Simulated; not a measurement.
Electric field gradients in Y2Mo2O7 with one atom moved

The cell is a COD entry, relaxed with PBE at fixed cell and then changed (atom 3 (Y) moved by 0.15 Å).

```xyz
22
Lattice="0.0000 5.1150 5.1150 5.1150 0.0000 5.1150 5.1150 5.1150 0.0000" Properties=species:S:1:pos:R:3 pbc="T T T"
Y     1.2788    1.2788    1.2788
Y     1.2788    3.8363    3.8363
Y     3.9862    3.8363    1.2788
Y     3.8363    1.2788    3.8363
Mo    6.3938    6.3938    6.3938
Mo    6.3938    3.8363    3.8363
Mo    3.8363    3.8363    6.3938
Mo    3.8363    6.3938    3.8363
O     0.0000    0.0000    0.0000
O     2.5575    2.5575    2.5575
O     9.8483    7.6725    7.6725
O     5.1150    7.2908    5.1150
O     5.4967    7.6725    7.6725
O     5.1150    2.9392    5.1150
O     7.6725    9.8483    7.6725
O     5.1150    5.1150    7.2908
O     7.6725    5.4967    7.6725
O     5.1150    5.1150    2.9392
O     2.9392    5.1150    5.1150
O     7.6725    7.6725    9.8483
O     7.2908    5.1150    5.1150
O     7.6725    7.6725    5.4967
```

Atoms are numbered from 1 in the order listed; like atoms form one site, named after its first atom.

Level of theory: DFT, PBE, plane waves and PAW, scalar-relativistic, collinear spin, 420 eV cutoff, Γ-centred 6×6×6 k-points, Fermi–Dirac smearing 0.05 eV. Start moments as typed (μB): 2 on each Mo, none on the rest.

V_zz is the principal component of the electric field gradient with the largest magnitude, η = (V_xx − V_yy)/V_zz and C_Q = eQV_zz/h.

⁹⁵Mo: I = 5/2, Q = -22.00 mb; O-17: I = 5/2, Q = -25.58 mb. Q values from Pyykkö, Mol. Phys. 116, 1328 (2018).

| site | atoms (order as listed) | first shell | V_zz (10²¹ V/m²) | η | C_Q (MHz) |
| --- | --- | --- | --- | --- | --- |
| Y1 | 1, 2 | 8 O at 2.21–2.46 Å | -11.61 | 0.00 | – |
| Y3 | 3 | 8 O at 2.13–2.56 Å | -11.41 | 0.05 | – |
| Y4 | 4 | 8 O at 2.21–2.46 Å | -11.60 | 0.00 | – |
| Mo5 | 5, 6 | 6 O at 2.02 Å | 2.17 | 0.02 | -1.15 |
| Mo7 | 7 | 6 O at 2.02 Å | 2.18 | 0.00 | -1.16 |
| Mo8 | 8 | 6 O at 2.02 Å | 2.17 | 0.03 | -1.15 |
| O9 | 9 | 4 Y at 2.13–2.21 Å | -0.54 | 0.22 | 0.334 |
| O10 | 10 | 4 Y at 2.21–2.30 Å | 0.50 | 0.27 | -0.309 |
| O11 | 11 | 2 Mo at 2.02 Å, angle 127°; also 2 Y at 2.46 Å | 1.13 | 0.60 | -0.702 |
| O12 | 12, 18 | 2 Mo at 2.02 Å, 2 Y at 2.38–2.46 Å | -1.15 | 0.93 | 0.711 |
| O13 | 13 | 2 Mo at 2.02 Å, 2 Y at 2.36–2.46 Å | 1.07 | 0.45 | -0.663 |
| O14 | 14, 16 | 2 Mo at 2.02 Å, angle 127°; also 2 Y at 2.46 Å | 1.13 | 0.81 | -0.701 |
| O15 | 15, 22 | 2 Mo at 2.02 Å, angle 127°; also 2 Y at 2.46 Å | 1.11 | 0.60 | -0.685 |
| O17 | 17, 20 | 2 Mo at 2.02 Å, angle 127°; also 2 Y at 2.46–2.54 Å | 1.22 | 0.37 | -0.756 |
| O19 | 19 | 2 Mo at 2.02 Å, angle 127°; also 2 Y at 2.46 Å | 1.11 | 0.82 | -0.689 |
| O21 | 21 | 2 Mo at 2.02 Å, angle 127°; also 2 Y at 2.46–2.56 Å | 1.22 | 0.90 | -0.755 |

At O11, O15 and O17 V_zz runs parallel to the line that joins its two neighbours (within 6°) in each case. At Y3 V_zz points along its shortest bond, to O (within 1°). At O9 V_zz points along its shortest bond, to Y (within 8°).

Y has no stable isotope with a ground-state quadrupole moment in the table, so no C_Q is given.

At this cell the PBE pressure is 6 GPa, so with PBE the cell would grow if it were relaxed. With no gap above 0.1 eV, as in a metal, the gradients can converge slowly in k. Without spin–orbit coupling (the program notes it for Mo and Y) the gradients can shift by some per cent, and by up to a factor of two, as the program warns. Semilocal functionals can leave a metal where correlation in the d or f shell opens a gap in the real compound, and that would change the values at and beside Mo. With the atom moved the PBE pressure is 6 GPa. The atoms aren't relaxed after the move (largest force 1.8 eV/Å). All moments are parallel here, as the start or the cell imposes; many such compounds order antiparallel, where fields and spin densities carried over to other atoms largely cancel. The magnetic order is the one that the run reached from its start moments, not necessarily the measured one. Where η is near 1 the sign of V_zz means little.

The run behind this (22 atoms in its input) took 3.9 min of wall time on 4 threads of Arm Neoverse V2, with a peak memory of 3 GiB. Launch command: `dft run input.yaml --threads 4 --pin off --max-ram 8192MiB --backend cpu --events-out ev --progress --plain --runs-dir out`. The host was shared, and the program was a development build.
